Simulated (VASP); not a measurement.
# TiPd3: equation of state with PBEsol

The system is TiPd3.

```
Pd Ti
1.0
     3.82000    0.00000    0.00000
     0.00000    3.82000    0.00000
     0.00000    0.00000    3.82000
Pd Ti
3 1
Direct
  0.50000 0.50000 0.00000
  0.50000 0.00000 0.50000
  0.00000 0.50000 0.50000
  0.00000 0.00000 0.00000
```

| Quantity | Value |
| --- | --- |
| Program | VASP 6.6.1 |
| Task | equation of state |
| Functional | PBEsol |
| Potentials or basis | VASP PAW PBE potentials, release 64 (Pd, Ti_sv) |
| Cutoff | 520 eV |
| k mesh | 7 × 7 × 7 |
| Occupations | fermi-dirac, width 0.05 eV |
| Spin | no spin polarisation |
| Ladder | free |
| Further INCAR settings | ALGO = Normal; EDIFF = 1e-07; NBANDS = 29 |

| Item | Value |
| --- | --- |
| Equilibrium volume | 14.45 Å³/atom |
| Bulk modulus | 208 GPa |
| Pressure derivative of the bulk modulus | 5.0 |

Energy against volume, from the lowest point:
```
volume (Å³/atom)  energy (meV/atom)
          13.100              99.97
          13.378              60.46
          13.657              31.82
          13.936              12.89
          14.214               2.60
          14.493               0.00
          14.772               4.27
```

All runs of the series together: 3.6 min on 1 thread of Intel(R) Xeon(R) Platinum 8259CL CPU @ 2.50GHz (Skylake/Cascade Lake), with other jobs on the host.

Caveat: the PAW data sets were made with another functional, which shifts forces and pressure a little. Zero-point motion and thermal expansion aren't in these numbers.
